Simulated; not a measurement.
CaP₂Pd₂: frozen-core PAW against all-electron methods

```
Ca P Pd
1.0
    -2.07773    2.07773    4.83534
     2.07773   -2.07773    4.83534
     2.07773    2.07773   -4.83534
Ca P Pd
1 2 2
Cartesian
  0.0000 0.0000 0.0000
  0.0000 0.0000 5.9175
  0.0000 0.0000 3.7532
  0.0000 2.0777 2.4177
  2.0777 0.0000 2.4177
```

Atoms are numbered in the order listed.

Conventional cell: a = 4.155 Å, b = 4.155 Å, c = 9.671 Å, α = 90.00°, β = 90.00°, γ = 90.00°. Ca (atom 1) has 8 P at 3.13 Å and 8 Pd at 3.19 Å as nearest neighbours. Around P (atom 2) lie 1 P at 2.16 Å and 4 Pd at 2.47 Å. Pd (atom 4) has 4 P at 2.47 Å as nearest neighbours.

The cell is the one relaxed in the Materials Project (mp-6926), not relaxed further here; entries there can be hypothetical.

Spin polarisation is left out, and whether a magnetic state lies lower isn't shown here.

Methods: DFT, r2SCAN, PAW with the program's default frozen-core files, scalar-relativistic; DFT, r2SCAN, all-electron PAW with datasets made for the crystal, scalar-relativistic; DFT, r2SCAN, all-electron LAPW, scalar-relativistic.

For PAW: a Γ-centred 10×10×10 k mesh, Fermi–Dirac smearing of 0.03 eV, cutoff 500 eV, no spin polarisation; the PAW files were made with PBE, and the program remakes their frozen cores for this functional. The crystal-made all-electron datasets (AE datasets) take a cutoff of 260 eV at this cell. LAPW targets a basis error of 1 meV/atom. The runs share mesh, smearing and spin set-up. Plane-wave (PAW) pressures include the program's estimate of the Pulay term.

Stress and pressure are positive in compression.

No spin–orbit coupling: at heavy atoms the gradients can be off by tens of per cent for that reason.

In a metal, gradients converge slowly with the k mesh: the values move by tens of per cent from one mesh to another, at times in sign, so only the comparison on one mesh counts.

Levels count from the Fermi level.

```
                             quantity     PAW  AE datasets    LAPW
                       pressure (GPa)   -0.22        -0.23   -0.23
                      stress xx (GPa)   -0.45        -0.46   -0.46
                      stress zz (GPa)    0.23         0.22    0.23
                force on P2, z (eV/Å)   0.039        0.045   0.046
       highest filled level at M (eV)  -1.156       -1.156  -1.156
         lowest empty level at M (eV)   1.650        1.650   1.650
       highest filled level at Γ (eV)  -0.214       -0.214  -0.214
         lowest empty level at Γ (eV)   0.717        0.718   0.718
       highest filled level at X (eV)  -0.641       -0.639  -0.639
         lowest empty level at X (eV)   2.034        2.032   2.032
field gradient Vzz at Ca1 (10²¹ V/m²)   -0.62        -0.62       –
 field gradient Vzz at P2 (10²¹ V/m²)    4.06         4.06       –
field gradient Vzz at Pd4 (10²¹ V/m²)    1.26         1.24       –
```

PAW's pressure differs from the LAPW value by about 0.01 GPa or less.

Cost: 3 timed runs behind this (inputs of 5 atoms) took 43 s to 2 min of wall time each, on 2 threads of Arm Neoverse V2. Launch command: `dft run input.yaml --threads 2 --pin off --max-ram 6144MiB --backend cpu --events-out ev --progress --plain --runs-dir out`. The hosts were shared, so the times are rough. The program was a development build.
